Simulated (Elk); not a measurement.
# AgI (Iodargyrite) under changes of volume

One of the cells (34.302 Å³/atom); the others are scaled copies at fixed shape and fractional positions:

```
I Ag
1.0
     4.59000    0.00000    0.00000
    -2.29500    3.97506    0.00000
     0.00000    0.00000    7.52000
I Ag
2 2
Direct
  0.33333 0.66667 0.50000
  0.66667 0.33333 0.00000
  0.33333 0.66667 0.13000
  0.66667 0.33333 0.63000
```

- Program: Elk 11.2.3 (patched build)
- Functional: PBEsol
- Potentials or basis: APW+lo converged
- rgkmax: 10
- k mesh: 7 × 7 × 4
- Occupations: fermi-dirac, width 0.05 eV
- Spin: no spin polarisation

```csv
volume (Å³/atom),energy over the lowest point (meV/atom),largest force (eV/Å)
32.243,?,?
32.929,1.37,0.096
33.616,0.00,0.088
34.302,1.63,0.080
34.988,5.83,0.074
35.674,12.31,0.067
36.360,20.80,0.061
```

Task: What does the run at 32.243 Å³/atom give?

Result: Energy over the lowest point 6.12 meV/atom; largest force 0.104 eV/Å.

Worked out: A Birch-Murnaghan fit of order 3 (a polynomial in V^(-2/3)) to the other rows has its minimum at 33.57 Å³/atom with B0 = V·E''(V) = 34 GPa and B' = 5.4 at fixed shape and positions, which overstates the stiffness. It gives 6.10 meV/atom at 32.243 Å³/atom, against the run's 6.12.

Energies are extrapolated to zero smearing.

Caveats: forces at this basis size can be off by some per cent; some core charge leaks from the spheres.

Time and hardware: 7 timed runs behind this (PBEsol equation of state; inputs of 4 atoms) took 5.6 to 7.9 min of wall time each (median 7.2 min), on 8 threads of Arm Neoverse V1. Launch command: `OMP_NUM_THREADS=8 elk`. The hosts were shared with other jobs, which can slow a run.
